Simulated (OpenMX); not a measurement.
Runs of OpenMX 3.8.5 on GaP. It takes space group P6_3mc (No. 186, hexagonal). The conventional cell has a = 3.842 Å, b = 3.842 Å, c = 6.333 Å, α = 90.00°, β = 90.00°, γ = 120.00°. Ga (site symmetry 3m) has 4 P at 2.36 to 2.37 Å as nearest neighbours. P (site symmetry 3m) is surrounded by 4 Ga at 2.36 to 2.37 Å. Measurements of this composition are mostly on another form, of space group No. 216.

```csv
task,level,spin,k mesh,SCF threshold,gap on the mesh (eV),pressure (GPa),moment (μB),largest force (eV/Å)
band structure,PBE,"non-collinear, zero start, SOC",5 × 5 × 3,1e-07 Ha,1.38,-,0.00,0.01
single point,PBE+D3(BJ),off,7 × 7 × 3,1e-08 Ha,1.41,(b),-,0.01
single point,PBE+D4,off,7 × 7 × 3,1e-08 Ha,1.41,0.9,-,0.01
band structure,PBE,"non-collinear, zero start",5 × 5 × 3,1e-07 Ha,1.41,-,0.00,0.01
single point,PBE+D3,off,7 × 7 × 3,1e-08 Ha,1.41,(a),-,0.02
single point,PBE,off,7 × 7 × 3,1e-08 Ha,1.41,4.2,-,0.01
```

Alike in all rows: potentials or basis OpenMX 2013 PBE set, Ga7.0-s3p2d2, P7.0-s2p2d1f1, grid cutoff 500 Ry; cell as given; smearing fermi-dirac 0.05 eV.

Q: Estimate the missing entries.

A: (a) 2.6; (b) 1.5.

Caveats: the basis of atomic orbitals isn't converged, which shifts pressures, moduli and gaps; an odd mesh through Γ misses points on the zone boundary, where band edges often lie (some runs); total energies with and without spin-orbit coupling shouldn't be compared in this program (some runs).

A k mesh can miss the band edges, and rows without SOC leave out spin-orbit coupling on Ga.

Wall times with 4 atoms in the input: PBE single point, 2.3 min; PBE+D3(BJ) single point, 2.3 min; PBE+D4 single point, 2.3 min; PBE+D3 single point, 2.3 min; PBE band structure, 6.7 min; PBE band structure with spin-orbit coupling, 7.2 min. They ran on one thread of Arm Neoverse V1 or Arm Neoverse V2. Launch command of the longest: `openmx GaP.dat -nt 1 > GaP.std`. This isn't a like-for-like benchmark. The hosts were shared with other jobs.
